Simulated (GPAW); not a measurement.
Set up this calculation in GPAW 26.7.0, as an ASE script.

```yaml
Task: relaxation of cell and atoms
Functional: PBEsol
Dispersion: D3(BJ)+ATM
Potentials_or_basis: PAW data sets generated in the run's folder for this functional
Cutoff: 600 eV
Basis: pw
k_mesh: 6 × 6 × 4
Occupations: fermi-dirac, width 0.05 eV
Spin: no spin polarisation
Maxiter: 150
Optimizer: BFGS
Fmax: 0.02 eV/Å
Max_steps: 60
Convergence: density=1e-05 forces=0.0001
```

TePtSe:

```
CELL_PARAMETERS angstrom
3.90767 0.00000 0.00000
-1.95383 3.38414 0.00000
0.00000 0.00000 5.34241
ATOMIC_POSITIONS crystal
Pt 0.33333 0.66667 0.99249
Te 0.00000 0.00000 0.25261
Se 0.66667 0.33333 0.75490
```

The cell comes from a database or a generator and needn't be the stable form of this composition.

The input as run:

run.py

```python
from ase import Atoms
from ase.calculators.mixing import SumCalculator
from ase.filters import FrechetCellFilter
from ase.io import write
from ase.optimize import BFGS
from dftd3.ase import DFTD3
from gpaw import GPAW, PW, setup_paths

setup_paths.insert(0, '.')

atoms = Atoms(['Pt', 'Te', 'Se'],
              cell=[[3.9076674072, 0.0, 0.0],
                    [-1.9538337036, 3.3841392442, 0.0],
                    [0.0, 0.0, 5.34241448]],
              scaled_positions=[[0.3333333333, 0.6666666667, 0.99248566],
                                [0.0, 0.0, 0.25261467],
                                [0.6666666667, 0.3333333333, 0.75489867]],
              pbc=True)

calc = GPAW(mode=PW(600),
            xc='PBEsol',
            kpts={'size': (6, 6, 4), 'gamma': True},
            occupations={'name': 'fermi-dirac', 'width': 0.05},
            nbands=26,
            convergence={'density': 1e-05, 'forces': 0.0001},
            maxiter=150,
            txt='gpaw.txt')
atoms.calc = SumCalculator([calc, DFTD3(damping='d3bj', params_tweaks=dict(method='pbesol', atm=True))])
opt = BFGS(FrechetCellFilter(atoms), trajectory='relax.traj', logfile='-')
done = opt.run(fmax=0.02, steps=60)
calc.write('gs.gpw')
write('result.traj', atoms)
print('Converged:', done)
print('Cell:', atoms.cell.cellpar().round(4))
print('Volume:', round(atoms.get_volume(), 4))
print(atoms.get_scaled_positions().round(5))
```

Potentials or basis: PAW data sets generated in the run's folder for this functional, pw.

Launch:

```sh
$ gpaw-setup -f PBEsol Pt Se Te
$ OMP_NUM_THREADS=1 python run.py
```

Results of the run:

* Relaxed volume: 20.89 Å³/atom
* Relaxed cell: a = 3.880 Å, b = 3.880 Å, c = 4.808 Å, α = 90.00°, β = 90.00°, γ = 120.00°
* Space group after relaxing (to 0.05 Å): P3m1 (No. 156)
* Energy gained by relaxing: 64.1 meV/atom
* Ionic steps: 13
* Pressure after relaxing: 0.1 GPa
* Largest force after relaxing: 0.018 eV/Å
* Band gap on the k mesh: none (metal or under the smearing width)
* Dispersion energy per atom: -0.468 eV

Caveat: the real-space grid changes only in steps as the cell moves; pairwise dispersion overbinds metals, which lowers pressure and volume.

Run time: 6.9 min on 1 thread of Arm Neoverse V1, on a shared host, peak memory 0.31 GiB.
